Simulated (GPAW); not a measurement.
The system is ZrO2.

```
Zr O
1.0
     5.26000    0.00000    0.00000
     0.00000    5.06800    0.00000
     0.00000    0.00000    5.07700
Zr O
4 8
Cartesian
  2.7878 3.7148 1.2692
  2.4722 1.3532 3.8077
  0.1578 1.3532 1.2692
  5.1022 3.7148 3.8077
  3.8345 2.3465 2.5385
  1.4255 2.7215 0.0000
  1.2045 2.7215 2.5385
  4.0555 2.3465 0.0000
  4.5289 4.7234 2.0003
  0.7311 0.3446 4.5388
  1.8989 0.3446 2.0003
  3.3611 4.7234 4.5388
```

Measurements of this composition are mostly on another form, of space group No. 14.

Base run:

- Program: GPAW 26.7.0
- Functional: PBE
- Potentials or basis: GPAW PAW data sets (gpaw-data 1.2.1)
- Cutoff: 800 eV
- Basis: pw
- k mesh: 4 × 4 × 4
- Occupations: fermi-dirac, width 0.05 eV
- Spin: no spin polarisation

Its results: band gap on the k mesh 3.87 eV, indirect (least direct gap 4.00 eV); pressure 4.2 GPa; largest force 0.238 eV/Å.

Problem. The run is repeated on the same cell with these changes: hubbard terms from none to Zr d U = 2 eV. What comes out?

Solution. Band gap on the k mesh 4.37 eV, indirect (least direct gap 4.50 eV); pressure 8.5 GPa; largest force 0.209 eV/Å.

The U term pushes filled and empty states of the shell apart.

A k mesh can miss the band edges.

Wall times with 12 atoms in the input: PBE single point, 8.6 min; PBE+U single point, 8.7 min. They ran on one thread of Arm Neoverse V2. This isn't a like-for-like benchmark. The hosts were shared, so the times are rough.
